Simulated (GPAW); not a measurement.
Runs of GPAW 26.7.0 on TiSi. It takes space group Amm2 (No. 38, orthorhombic). The conventional cell has a = 3.799 Å, b = 3.613 Å, c = 4.279 Å, α = 90.00°, β = 90.00°, γ = 90.00°. Ti (site symmetry mm2) is surrounded by 8 Si at 2.62 to 2.90 Å and 4 Ti at 2.80 Å. Si (site symmetry mm2) has 8 Ti at 2.62 to 2.90 Å and 4 Si at 2.80 Å as nearest neighbours. The cell comes from a database or a generator and needn't be the stable form of this composition.

```csv
task,level,potentials or basis,U,cell,k mesh,cutoff (eV),maxiter,optimizer,fmax,max steps,convergence,gap on the mesh (eV),pressure (GPa),relaxed volume (Å³/atom),largest force (eV/Å)
single point,PBEsol+U,"PAW data sets generated in the run's folder for this functional, pw",Ti d U = 2 eV,as given,7 × 10 × 10,600,150,-,-,-,-,none,-1.9,-,0.05
relaxation of cell and atoms,PBEsol+D3(BJ),"PAW data sets generated in the run's folder for this functional, pw",-,relaxed,6 × 8 × 8,600,150,BFGS,0.02 eV/Å,60,density=1e-05 forces=0.0001,none,0.2,13.49,0.01
relaxation of cell and atoms,PBEsol+D4,"PAW data sets generated in the run's folder for this functional, pw",-,relaxed,6 × 8 × 8,600,150,BFGS,0.02 eV/Å,60,density=1e-05 forces=0.0001,none,-0.1,13.91,-
single point,PBEsol+U,"PAW data sets generated in the run's folder for this functional, pw",Ti d U = 4 eV,as given,7 × 10 × 10,600,150,-,-,-,-,none,(a),-,0.05
band structure,LDA,"the program's PAW data sets (release 1.2.1) made for this functional, pw",-,as given,6 × 8 × 8,600,150,-,-,-,-,-,(c),-,(b)
single point,PBEsol+U,"PAW data sets generated in the run's folder for this functional, pw",Ti d U = 8 eV,as given,7 × 10 × 10,600,150,-,-,-,-,none,12.2,-,0.09
single point,r2SCAN,"GPAW PAW data sets (gpaw-data 1.2.1), pw",-,as given,8 × 8 × 6,500,120,-,-,-,default,none,-1.3,-,0.04
```

Alike in all rows: no spin polarisation; smearing fermi-dirac 0.05 eV.

Q: Estimate the missing entries.

A: (a) 1.1; (b) 0.02; (c) -7.6.

Caveats: U without spin polarisation on a metal has little footing (some runs); the U is typed as a test and isn't derived for this compound (some runs); the real-space grid changes only in steps as the cell moves (some runs); pairwise dispersion overbinds metals, which lowers pressure and volume (some runs); the cutoff is short for stress and forces, so pressures can be off by a GPa or more (some runs); the PAW data sets were made with another functional, which shifts forces and pressure a little (some runs).

A k mesh can miss the band edges.

A gap of «none» marks a metal or a gap under the smearing width.

Not every run made on this cell is shown here.

Wall time of the runs with 2 atoms in the input: LDA band structure, 28 s; PBEsol+U single point (3 runs), 39 to 58 s each; r2SCAN single point, 79 s; PBEsol+D3(BJ) cell relaxation, 2.9 min; PBEsol+D4 cell relaxation, 3.8 min. They ran on one thread of various AMD EPYC and Arm Neoverse processors. Each time covers all that its run computed. The hosts were shared, so the times are rough.
